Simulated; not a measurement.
**Zone-centre phonons of NbAs$_{2}$: input and output**

Theory: DFT LDA, scalar-relativistic, plane waves, PAW.

Launched with:
```bash
dft run input.yaml --threads 2 --pin off --max-ram 6144MiB --backend cpu --events-out ev --progress --plain --runs-dir out
```

Input (bare energies are in eV):
```yaml
crystal:
  lattice:
    - [4.6381222804, -1.6711884831, 0.0027956444]
    - [4.6381222804, 1.6711884831, 0.0027956444]
    - [-3.7893528366, 0.0, 6.7294526433]
  atoms:
    - { symbol: Nb, position: [0.1570135312, 0.1570135312, 0.1957095674] }
    - { symbol: Nb, position: [0.8429864688, 0.8429864688, 0.8042904326] }
    - { symbol: As, position: [0.4053218383, 0.4053218383, 0.1083364947] }
    - { symbol: As, position: [0.5946781617, 0.5946781617, 0.8916635053] }
    - { symbol: As, position: [0.8587730511, 0.8587730511, 0.4713873015] }
    - { symbol: As, position: [0.1412269489, 0.1412269489, 0.5286126985] }
basis:
  ecutwfc: 420
kpoints:
  mp_grid: { grid: [12, 12, 6] }
hamiltonian:
  xc: lda
scf:
  occupations: { method: fermi_dirac, width: 0.15 }
output:
  eigenvalues: true
phonons:
  method: dfpt
  eigenvectors: true
```

Results section of the output:
```
--- Phonons (Γ-DFPT): 9 representative perturbations + reference, on 242 of 864 k-points (Σ response iterations 29) ---
  k mesh reduced under 2 symmetry operations, with k and −k counted as one. Each operation leaves every solved displacement unchanged or reverses it
  ASR residual: 5.684e-4 → 0.000e0 eV/Å²; symmetrization residual: 1.727e-5 eV/Å²
  ASR residual per site (eV/Å²): 5.68e-4 5.68e-4 6.53e-5 6.53e-5 9.93e-5 9.93e-5
  Γ frequencies (cm⁻¹): 0.00 0.00 0.00 133.43 134.82 148.41 149.25 166.38 181.44 192.59 213.34 222.80 237.72 241.33 271.79 273.03 292.38 297.77
  non-analytic LO–TO correction: not included (Born effective charges unavailable; polar crystals: no LO–TO splitting at Γ)
```

It took 11 min on 2 threads of Oxide Virtual Turin-like Processor (Zen 5), on a shared host, peak memory 3.9 GiB.

In a metal, frequencies and elastic constants depend on the k mesh and the smearing, soft modes and shear constants most. A semilocal functional can close a gap that the real compound has.